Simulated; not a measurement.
**W₃N₄: pressure against volume**

W₃N₄, Pm-3m, a = 4.180 Å. The structure is a COD entry; whether it is the stable form wasn't checked. The program: PBEsol, PAW, 420 eV, Γ-centred 8×8×8 mesh on 7 atoms, Gaussian smearing 0.10 eV; no spin polarisation. Symmetry fixes shape and atoms, so the cell is only scaled; pressure is positive in compression.

```tsv
V (Å³/atom)	P (GPa)
9.181	?
9.494	43.37
9.807	26.49
10.120	12.16
10.433	0.00
10.746	-10.33
11.058	-19.08
11.476	-28.71
```

**Question.** Take V0 = 10.433 Å³/atom, fit the third-order Birch–Murnaghan form to the other rows, and predict the missing pressure.

**Answer.** With the Eulerian strain f = ½[(V0/V)^(2/3) − 1] and y = P/[3f(1 + 2f)^(5/2)], the form is the line y = B0 + 1.5 B0 (B0′ − 4) f. Rows (f, y): 0.03245, 380.7; 0.02106, 378.2; 0.01026, 375.5; -0.00976, 370.6; -0.01902, 368.4; -0.03077, 364.5. Means f = 0.0007033, y = 372.98; Σ(Δf)² = 0.003003, ΣΔfΔy = 0.7576; the slope is their ratio. y = 372.8 + 252.3 f GPa, so B0 = 372.8 GPa and B0′ = 4 + 2 × (252.3)/(3 × 372.8) = 4.45. At V = 9.181, f = 0.04448, y = 384.02 and P = 63.41 GPa. The run gave 63.27 GPa, so the fit is 0.14 GPa too high, a small miss on the scale of the series.

Spin–orbit coupling is left out, which can shift energies with elements as heavy as these.

The fitted bulk modulus of 372.8 GPa makes this W₃N₄ cell very stiff against uniform compression, in the range familiar from the hard carbides and nitrides of the heavy transition metals. The likely origin is strong covalent mixing of W 5d with N 2p states, together with a high density of valence electrons. Equal volume steps about V0 cost 12.16 GPa inward but only -10.33 GPa outward, because overlap repulsion climbs steeply as the atoms approach while the bonding attraction weakens on stretching. The same anharmonicity gives a B0′ of 4.45, slightly above the value at which the third-order term vanishes.

The missing point lies beyond the compressed end of the fitted range, so its close prediction is a real test of extrapolation. The small overshoot may reflect higher-order strain terms or slight numerical error in the pressures. Resistance to uniform compression does not establish hardness, which also depends on the response to shear and on how easily dislocations move.

Wall times with 7 atoms in the input, where recorded: PBEsol single point (7 runs), 1.1 to 1.5 s each on 2 threads of AMD EPYC 9R45 (Zen 5); PBEsol cell relaxation, 14 s on 2 threads of Arm Neoverse V1. Launch command of the longest: `dft run input.yaml --threads 2 --pin off --max-ram 7168MiB --backend cpu --events-out ev --progress --plain --runs-dir out`. The times give a sense of scale, and aren't a controlled comparison. The hosts were shared with other jobs. The program was a development build.
